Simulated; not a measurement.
The polar optical mode of RbCl at 32 GPa, worked through

All numbers below come from DFT PBEsol, scalar-relativistic, plane waves, PAW. Cutoff 420 eV, 6×6×6 k-points (Γ-centred), fixed occupations. No spin polarisation. Phonons by linear response, acoustic sum rule imposed.

The cell, relaxed at 32 GPa:
Space group Pm-3m (No. 221). a = 3.315 Å, b = 3.315 Å, c = 3.315 Å, α = 90.00°, β = 90.00°, γ = 90.00°
| atom | site | symmetry | x | y | z |
| --- | --- | --- | --- | --- | --- |
| Rb | 1a | m-3m | 0.0000 | 0.0000 | 0.0000 |
| Cl | 1b | m-3m | 0.5000 | 0.5000 | 0.5000 |

Other phases may be more stable at this pressure.

Linear response gives ν_TO = 277.4 cm⁻¹, Born charges ±1.271 e (positive on Rb) and ε∞ = 3.777. The primitive cell holds 36.436 Å³, and the masses are 85.468 and 35.450 amu.

**Question.** Find ν_LO and the static dielectric constant.

**Answer.** The long-wave field adds a restoring force: ω_LO² − ω_TO² = Z*²e²/(ε_vac ε∞ μV). In these units ν_LO² − ν_TO² = 4.92064×10⁷ Z*²/(μ V ε∞) cm⁻², with μ = m₁m₂/(m₁ + m₂) = 25.057 amu: 23064 cm⁻². So ν_LO = √(277.4² + 23064) = 316.3 cm⁻¹, and the run gives 316.3. Lyddane–Sachs–Teller then gives ε0 = ε∞ (ν_LO/ν_TO)² = 4.91, against 4.91 in the run (it forms both from the same three quantities, so the match checks the arithmetic only). Between ν_TO and ν_LO the dielectric function is negative and an undamped crystal reflects fully: a reststrahlen band from 31.6 to 36.0 μm.

**Question.** What do the Clausius–Mossotti polarisability and the Szigeti charge come to?

**Answer.** With the Lorentz local field, α = (3V/4π)(ε∞ − 1)/(ε∞ + 2) = 4.18 Å³ for the pair, and e_S = 3Z*/(ε∞ + 2) = 0.66 e. The Born charge includes the electrons' response to the dipole's own local field, and e_S takes that enhancement out. The Lorentz field assumes point-like polarisable ions, a fair picture at this small ε∞.

**Question.** How strongly does a slow electron couple to the LO mode?

**Answer.** For one isotropic parabolic band, Fröhlich's constant is α_F = (1/ε∞ − 1/ε0) √(m* Ry/ħω_LO), with Ry = 13.606 eV, ħω_LO = 39.2 meV and m* in free-electron masses: α_F = 0.0610 × 18.63 × √m* = 1.14 √m*. The band mass isn't part of this run; for m* = 0.1, 0.3 and 1 it gives 0.36, 0.62, 1.14. In weak coupling the polaron lies α_F ħω_LO below the band edge (24 meV at m* = 0.3) with a mass m*(1 + α_F/6); past α_F of about 5 or 6 that expansion fails. A semilocal functional's ε∞ tends to be too large, which taken alone lowers α_F.

This CsCl-type form isn't the usual stable structure of the compound at low pressure.

The PBEsol phonon run behind this needed 6.5 s of wall time on one thread (processor not recorded). The program was a development build.
